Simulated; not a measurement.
Structure from Materials Project entry mp-22095 (possibly hypothetical), not relaxed further.

An input for Ga₂Pt and the output that it gave: DFT, r2SCAN, all-electron LAPW, scalar-relativistic.

```yaml
crystal:
  lattice:
    - [0.0, 2.9679178796, 2.9679178796]
    - [2.9679178796, 0.0, 2.9679178796]
    - [2.9679178796, 2.9679178796, 0.0]
  atoms:
    - { symbol: Ga, position: [0.75, 0.75, 0.75] }
    - { symbol: Ga, position: [0.25, 0.25, 0.25] }
    - { symbol: Pt, position: [0.0, 0.0, 0.0] }
kpoints:
  mp_grid: { grid: [11, 11, 11] }
  band_path:
    path:
      - [0.0, 0.0, 0.0]
      - [0.5, 0.0, 0.5]
      - [0.625, 0.25, 0.625]
      - [0.375, 0.375, 0.75]
      - [0.0, 0.0, 0.0]
      - [0.5, 0.5, 0.5]
      - [0.5, 0.25, 0.75]
      - [0.5, 0.0, 0.5]
    npoints: 8
scf:
  occupations: { method: fermi_dirac, width: 0.03 }
hamiltonian:
  xc: r2scan
  pseudopotentials: { kind: all_electron, lapw: { basis_error: 0.001 } }
output:
  forces: true
  stress: true
  eigenvalues: true
  fatbands: true
  populations: true
  dos: { projected: true, de: 0.2, e_range: [-14, 8] }
```

Output:

```
Ga: projections on atomic orbitals take those of the free atom 1s2 2s2 2p6 3s2 3p6 3d10 4s2 4p1, of charge +0.00 (hamiltonian.pseudopotentials.projection_atoms)
Pt: projections on atomic orbitals take those of the free atom 1s2 2s2 2p6 3s2 3p6 3d10 4s2 4p6 4d10 4f14 5s2 5p6 5d9 6s1, of charge +0.00 (hamiltonian.pseudopotentials.projection_atoms)
LAPW: plane waves up to 8.943 Å⁻¹, error target 1.0e-3 eV per atom; small_component_spin mean_spin; Ga in spheres of 1.252 Å, 21 of its electrons in bands, Dirac shells []; Pt in spheres of 1.318 Å, 42 of its electrons in bands, Dirac shells []
Engine: dft
Pseudopotentials: kind: all_electron
Pseudopotential: Ga, LAPW, valence charge 21, Koelling and Harmon's equation, gaussian nucleus
Pseudopotential: Pt, LAPW, valence charge 42, Koelling and Harmon's equation, gaussian nucleus
Functional definition: r2SCAN
  parameter k0 = 0.174
  parameter k1 = 0.065
  parameter a1 = 4.9479
  exchange = r2scan_x(k0 = k0, k1 = k1, a1 = a1)
  correlation = r2scan_c
Crystal: 3 atoms, lattice volume = 52.286 Å³
Basis set: ecut = 304.68922115998106 eV, 609 PW (Γ), exchange–correlation at level 3
Bands: 51, of which v1, the nominal top of the filled ones, is band 42 counted from 1 (41 counted from 0)
Symmetry: 48 space group operations
Space group: Fm-3m (ITA 225), of the structure as read, at distance tolerance 3.7e-5 Å
k-points: 56 of 1331
Non-local potential: Ga, projectors of the file, none
Non-local potential: Pt, projectors of the file, none
Initial density: superposition of atomic densities (chi_scale 0.1, normalization cell, long waves kept (reshape's long-wave potential 0.00 eV rms))
Initial wavefunctions: plane waves of lowest kinetic energy (no species holds an atomic orbital)
Functional: x = r2scan, c = r2scan; τ floored in thin density (d = 2e-4 eV/Å³)
iter 1 solved again at ethr=1.84e-4 eV; its pass at ethr=1.00e-1 eV (dr2=1.54e-1 eV) is discarded
SCF iter   1: F=—  HF=-606834.720601 eV  |F-HF|=—  |Δ(HF+E_count)|=         —  Δρ=2.29e-2  dr2=1.55e-1  dr2_τ=2.40e0  ethr=1.84e-4  ⟨swp⟩=2.8  Hψ=18219  notcnv=0
preconditioner: auto → LDOS  [metal: Δε(μ)=0.097 eV  Ē_g=18.085 eV  σ=0.030 eV  W_gap=0.46  n_scr=14 (ndim 8)  ℏωp=30.8 eV  f_vac=0.092  D(μ)=1.55/eV (n_scr^D=14)  β→1.0]
SCF iter   2: F=—  HF=-606834.800819 eV  |F-HF|=—  |Δ(HF+E_count)|=   8.02e-2  Δρ=6.65e-3  dr2=1.81e-2  dr2_τ=4.73e0  ethr=1.84e-4  ⟨swp⟩=3.0  Hψ=8775  notcnv=0
SCF iter   3: F=—  HF=-606834.805852 eV  |F-HF|=—  |Δ(HF+E_count)|=   5.03e-3  Δρ=3.91e-3  dr2=4.39e-3  dr2_τ=1.38e0  ethr=2.16e-5  ⟨swp⟩=3.0  Hψ=9324  notcnv=0
SCF iter   4: F=—  HF=-606834.773541 eV  |F-HF|=—  |Δ(HF+E_count)|=   3.23e-2  Δρ=1.95e-3  dr2=1.18e-3  dr2_τ=1.69e-1  ethr=5.23e-6  ⟨swp⟩=2.3  Hψ=8323  notcnv=0
iter 5 solved again at ethr=1.25e-7 eV; its pass at ethr=1.41e-6 eV (dr2=1.05e-4 eV) is discarded
SCF iter   5: F=—  HF=-606834.772242 eV  |F-HF|=—  |Δ(HF+E_count)|=         —  Δρ=5.80e-4  dr2=1.05e-4  dr2_τ=4.52e-3  ethr=1.25e-7  ⟨swp⟩=2.0  Hψ=14292  notcnv=0
the basis was enlarged: its passes take 1.2 MiB over the memory plan, 1 of 1 planned eigensolver slots
SCF iter   6: F=—  HF=-606834.772078 eV  |F-HF|=—  |Δ(HF+E_count)|=   1.64e-4  Δρ=2.07e-4  dr2=1.54e-5  dr2_τ=3.87e-4  ethr=1.25e-7  ⟨swp⟩=3.0  Hψ=8337  notcnv=0
SCF iter   7: F=—  HF=-606834.772107 eV  |F-HF|=—  |Δ(HF+E_count)|=   2.87e-5  Δρ=4.54e-5  dr2=9.51e-7  dr2_τ=1.23e-6  ethr=1.84e-8  ⟨swp⟩=3.0  Hψ=8554  notcnv=0
SCF iter   8: F=-606834.772109 eV  HF=-606834.772109 eV  |F-HF|=1.39e-8  |Δ(HF+E_count)|=   1.70e-6  Δρ=6.45e-6  dr2=2.31e-8  dr2_τ=2.87e-8  ethr=1.13e-9  ⟨swp⟩=3.0  Hψ=8540  notcnv=0
SCF 1 converged in 8 iterations: F = -606834.772109 eV  dr2 = 2.31e-8
NSCF: frozen V_eff on 57 k-points
SCF converged after 8 iterations
Free energy (F): -606834.772109 eV
Harris-Foulkes:  -606834.772109 eV  (|F-HF|=1.39e-8)
Internal energy: -606834.768145 eV  (E = F + TS)
E sigma→0 (E₀):  -606834.770127 eV
Entropy (-TS):   -0.003963 eV (-1.321 meV/atom)
Fermi energy:    16.485892 eV
--- Per-component energies (eV) ---
  E_band       = -5315.559114
  E_kinetic    = 676767.431263
  E_xc         = -13895.071840
  E_electrostatic = -1269707.127569  (all electrons and nuclei)
  E_smearing   = -0.003963  (= −TS)
  E_closure    = 0.000000  (closes the sum)
  Σ components = -606834.772109   (vs F -606834.772109, Δ=0.00e0)
  Basis errors (estimates in eV, not in F): energy 4.4e-4 per atom: plane waves 4.0e-4 (2.2e-4 summed), levels above the bands 3.6e-173, relativity 8.1e-7, radial functions 4.8e-5, core shells 6.6e-7; eigenvalues (radial functions only) 2.2e-6; not estimated: angular momenta, meshes, grids; target (lapw.basis_error) 1.0e-3; muffin-tin radii Ga 1.252 Å, Pt 1.318 Å
--- Forces (eV/Å), atoms counted from 1 ---
  atom   1  Ga     0.00000000    -0.00000000    -0.00000000
  atom   2  Ga    -0.00000000     0.00000000     0.00000000
  atom   3  Pt    -0.00000000     0.00000000     0.00000000
  max |Σ_I F_I| component: 4.63e-18 eV/Å
--- Stress (GPa, compression-positive) ---
        0.023209       0.000000      -0.000000
        0.000000       0.023209      -0.000000
       -0.000000      -0.000000       0.023209
  P = ⅓ Tr σ = 0.0232 GPa (0.232 kbar)
--- Band table (eV; the first three rows and the last of 56) ---
  k-point 0: bands = ["-291.6010", "-291.6010", "-291.6010", "-291.5696", "-291.5696", "-131.8583", "-131.8580", "-84.3040", "-80.8847", "-80.8847", "-80.8847", "-80.8828", "-80.8828", "-80.8828", "-51.5214", "-51.4991", "-51.4991", "-51.4991", "-51.4820", "-51.4820", "-51.4820", "-37.9388", "-37.9388", "-37.9388", "0.9801", "0.9801", "1.0899", "1.0899", "1.0899", "1.2623", "1.2623", "1.2623", "1.3996", "1.3996", "5.0171", "11.2881", "11.2881", "11.2881", "13.0357", "13.0357", "16.9679", "21.8937", "21.8937", "21.8937", "21.9716", "21.9716", "21.9716", "23.1808", "23.1808", "23.1808", "25.1321"]
  k-point 1: bands = ["-291.6010", "-291.6010", "-291.6010", "-291.5696", "-291.5696", "-131.8583", "-131.8580", "-84.3040", "-80.8847", "-80.8847", "-80.8847", "-80.8829", "-80.8829", "-80.8829", "-51.5214", "-51.4991", "-51.4991", "-51.4991", "-51.4820", "-51.4820", "-51.4820", "-37.9391", "-37.9389", "-37.9389", "0.9887", "0.9887", "1.0875", "1.0934", "1.0934", "1.2591", "1.2591", "1.2624", "1.3907", "1.3907", "5.1390", "11.1331", "11.3393", "11.3393", "13.0121", "13.0121", "17.1225", "19.9183", "20.9692", "20.9692", "22.6323", "22.6323", "22.7420", "23.3968", "23.3968", "23.4676", "26.1338"]
  k-point 2: bands = ["-291.6010", "-291.6010", "-291.6010", "-291.5696", "-291.5696", "-131.8582", "-131.8580", "-84.3040", "-80.8846", "-80.8846", "-80.8846", "-80.8830", "-80.8830", "-80.8830", "-51.5214", "-51.4991", "-51.4991", "-51.4991", "-51.4820", "-51.4820", "-51.4820", "-37.9397", "-37.9390", "-37.9390", "1.0138", "1.0138", "1.0844", "1.1034", "1.1034", "1.2495", "1.2495", "1.2587", "1.3650", "1.3650", "5.4981", "10.7505", "11.4734", "11.4734", "12.9661", "12.9661", "16.8605", "18.6669", "19.9994", "19.9994", "22.1836", "22.5950", "22.5950", "24.0785", "24.3606", "24.3606", "28.4496"]
  k-point 55: bands = ["-291.6010", "-291.6010", "-291.6010", "-291.5696", "-291.5696", "-131.8581", "-131.8581", "-84.3040", "-80.8849", "-80.8848", "-80.8839", "-80.8836", "-80.8827", "-80.8826", "-51.5214", "-51.4991", "-51.4991", "-51.4991", "-51.4820", "-51.4820", "-51.4820", "-37.9410", "-37.9408", "-37.9398", "1.0775", "1.0784", "1.0835", "1.1296", "1.1850", "1.1860", "1.2021", "1.2504", "1.2760", "1.2980", "9.3376", "9.4798", "10.9768", "11.4887", "12.8004", "13.1855", "13.5647", "13.8322", "15.6419", "21.1189", "22.2349", "23.8901", "24.8146", "26.2968", "28.5989", "30.5250", "30.9319"]
--- Löwdin populations: 3 sites ---
  site symbol       q [e]
     0     Ga     31.1227
     1     Ga     31.1227
     2     Pt     77.6373
  spilling = 0.000837 (of n_electrons = 140.000000)
```

Run time: the run behind this (3 atoms in its input) took 86 s on one thread (processor not recorded). The program was a development build.
